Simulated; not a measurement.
# CdTe: from supercell energies to defect levels (As on the Te site)

Method: DFT PBE, scalar-relativistic, plane waves, PAW. Settings: 420 eV cutoff, 2×2×2 k-mesh, shifted by half a step, Gaussian smearing of 0.01 eV, collinear spin in charge 0 alone.

Host crystal, relaxed:

```
CELL_PARAMETERS angstrom
0.00000 3.30963 3.30963
3.30963 0.00000 3.30963
3.30963 3.30963 0.00000
ATOMIC_POSITIONS crystal
Cd 0.00000 0.00000 0.00000
Te 0.75000 0.75000 0.75000
```

The As on the Te site was set at (0.750, 0.750, 0.750) of the host cell, in a supercell of 32 sites (1160 Å³), relaxed at fixed cell in each charge q, from a start with the atoms near it displaced at random. The host's Kohn–Sham gap is 0.58 eV and its static dielectric constant 12.6 (mean). For each charge: the supercell's free energy over the neutral one with q electrons exchanged at the valence band top, F(q) − F(0) + qE_v; the image-charge term; and the term that aligns the potential far from the defect with the host's.

Spin-orbit coupling is left out, which matters for the bands and energies of heavy elements.

```csv
q,F(q) − F(0) + qE_v (eV),image charge (eV),alignment (eV)
0,0.000,0.000,0.000
-1,-0.293,0.157,0.079
```

Question: Add the terms and find the levels between neighbouring charges, ε(q/q′) = [A(q′) − A(q)]/(q − q′), with and without the two corrections.

Answer: A(q): 0.000 eV for 0, -0.057 eV for -1.
| level | corrected (eV over E_v) | uncorrected (eV) |
| --- | --- | --- |
| (0/-1) | -0.06 | -0.29 |

As a check, a point charge in a simple cubic cell of this volume has q²αe²/(2εL) = 0.154 q² eV (e² = 14.40 eV Å, α = 2.837, L = 10.51 Å); the shape of the real cell can change it somewhat. The term grows as q², so it pushes donor levels down and acceptor levels up. The program doubts the alignment for q = -1, so levels beside it are uncertain by about that term.

Question: Which of these charges is lowest with the Fermi level at the valence band top, at mid-gap and at the conduction band bottom?

Answer: The line A(q) + qE_F that lies lowest gives the charge: -1 at E_F = 0.00 eV, -1 at E_F = 0.29 eV, -1 at E_F = 0.58 eV. (0/-1) falls outside this Kohn–Sham gap, so the change of charge isn't reached within it; the real gap is usually wider and may hold a localised level, while a level that comes from a carrier in the host's bands only marks the band edge and moves with it. In charge 0 the cell has partly filled levels, from a carrier spread over the host's bands, a defect level that the small cell broadens into a band, or a degenerate defect level, so the levels beside it are doubtful. In charge 0 the extra carrier may sit in the host's bands, sampled away from their edge; a term of -0.06 eV would put the level beside it at that edge (it also undoes corrections that don't apply to a spread carrier) and isn't included above. Charges beyond those computed could lie lower near the band edges.

Question: The neutral defect forms at 1.68 eV with atoms taken from and returned to the elements. What are the formation energies at those three Fermi levels, and what share of sites would hold the defect at 1200 K with E_F at mid-gap, if the host still stood at that temperature?

Answer: E_f = E_f(0) + A(q) + qE_F = 1.63, 1.33, 1.04 eV. In the dilute limit the share is exp(−E_f/k_BT) = exp(−1.335/0.1034) = 2.5×10⁻⁶, leaving out degeneracy and vibrational entropy. Both elements stand at their elemental potentials, a limit that the host or competing compounds often put out of reach. The small cell and the narrow Kohn–Sham gap leave errors of tenths of an eV or more, which change the share by orders of magnitude.

Cost: 3 runs of about 96 core-minutes in all, on Intel Xeon Processor @ 2.70GHz (shared hosts).